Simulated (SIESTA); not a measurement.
InAgSe2:

```xyz
8
Lattice="-3.0450 3.0450 5.8350 3.0450 -3.0450 5.8350 3.0450 3.0450 -5.8350" Properties=species:S:1:pos:R:3 pbc="T T T"
In    3.0450    0.0000    2.9175
In    0.0000    0.0000    5.8350
Ag    0.0000    3.0450    2.9175
Ag    0.0000    0.0000    0.0000
Se    1.5225   -1.5225    4.3762
Se    1.5225    1.5225    7.2937
Se   -1.5225    1.5225    4.3762
Se    1.5225    1.5225    1.4587
```

Base run:

```yaml
Program: SIESTA 5.4.2
Functional: PBE
Potentials_or_basis: PseudoDojo 0.4 standard (PBE files)
Basis: DZP (energy shift 0.002 Ry; radii capped at 9.5 bohr)
Grid_cutoff: 800 Ry
Energy_shift: 0.002 Ry
k_mesh: 6 × 6 × 6
Occupations: fermi-dirac, width 0.05 eV
Spin: no spin polarisation
```

Its results: band gap on the k mesh none (metal or under the smearing width); pressure 5.5 GPa; largest force 0.078 eV/Å.

Q: The run is repeated on the same cell with these changes: functional from PBE to PBEGcGxLO; basis from DZP (energy shift 0.002 Ry; radii capped at 9.5 bohr) to SZP (energy shift 0.002 Ry; radii capped at 9.5 bohr). What comes out?

A: Band gap on the k mesh 0.17 eV, direct; pressure 2.7 GPa; largest force 0.129 eV/Å.

Several settings changed at once, so the effect can't be laid on one alone.

Caveats: the cell's inner coordinates are idealised or old, which leaves forces on the atoms; the basis of atomic orbitals isn't converged, which shifts pressures, moduli and gaps; semicore shells carry a single zeta, which can move pressures by several GPa and volumes by a few percent (some runs); short orbitals over semicore shells can move pressures by several GPa (some runs); the potentials were made for another functional, which shifts forces and pressure (some runs); spin-orbit coupling is left out, which moves the levels of the heavy elements (some runs).

A k mesh can miss the band edges.

Time and hardware: of two timed runs behind this (inputs of 8 atoms), the shorter needed 2.8 min of wall time and the longer 3.9 min, on one thread of Arm Neoverse V1. For example: PBE single point, 3.9 min. Launch command of the longer: `siesta < InAgSe2.fdf > InAgSe2.out 2>&1`. The hosts were shared, so the times are rough.
